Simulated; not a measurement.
## Al₂O₃: one atom moved over a plane

Computed with DFT r2SCAN, scalar-relativistic, plane waves, PAW. Settings: plane waves to 500 eV, k-mesh 12×12×4 (Γ-centred), Gaussian smearing 0.05 eV. No spin polarisation. Energies are free energies at this smearing, counted from the undisturbed cell; pressure is positive in compression.

Zero of the scan (as given, not relaxed at this level; it stands at -4.5 GPa; this form isn't the usual structure):

```
Al O
1.0
     2.88432    0.00000    0.00000
    -1.44216    2.49790    0.00000
     0.00000    0.00000    9.33675
Al O
2 3
Direct
  0.00000 0.00000 0.14999
  0.00000 0.00000 0.85001
  0.33333 0.66667 0.22232
  0.66667 0.33333 0.00000
  0.33333 0.66667 0.77768
```

The cell holds layers and no dispersion correction was added, so their binding is poorly described.

Atom 4 (O) is moved by p along (0.707, 0.707, 0.000) and q along (0.000, 0.000, 1.000) (Å), all else fixed. Points are written (p, q).

Energy above the undisturbed cell in eV/cell (a dash: not computed):

```csv
p \ q,-0.300,-0.150,0.000,0.150,0.300
-0.300,1.07,0.35,0.11,0.35,1.07
-0.150,0.86,0.24,0.03,0.24,0.86
0.000,0.79,0.20,0.00,0.20,0.79
0.150,0.85,0.24,0.03,0.24,0.85
0.300,1.05,0.37,0.14,0.37,1.05
```

Pressure in GPa:

```
 p \ q  -0.300  -0.150  0.000  0.150  0.300
-0.300     1.7    -1.5   -2.6   -1.5    1.7
-0.150    -0.4    -3.1   -4.1   -3.1   -0.4
 0.000    -1.0    -3.6   -4.5   -3.6   -1.0
 0.150    -0.4    -3.2   -4.1   -3.2   -0.4
 0.300     1.0    -2.0   -3.1   -2.0    1.0
```

Gap on the k-mesh in eV:

```csv
p \ q,-0.300,-0.150,0.000,0.150,0.300
-0.300,3.33,4.76,5.57,4.76,3.33
-0.150,3.42,4.84,5.61,4.84,3.42
0.000,3.45,4.87,5.63,4.87,3.45
0.150,3.42,4.84,5.60,4.84,3.42
0.300,3.32,4.73,5.52,4.73,3.32
```

Cost: 15 of the runs behind this (r2SCAN single point; inputs of 5 atoms) took 8.6 to 48 s of wall time each (median 32 s), on one thread of Intel Xeon 6975P-C (Granite Rapids) or virtual AMD Turin (Zen 5). Launch command: `dft run input.yaml --threads 1 --pin off --max-ram 2560MiB --backend cpu --events-out ev --progress --plain --runs-dir out`. The hosts were shared, so the times are rough. The program was a development build.
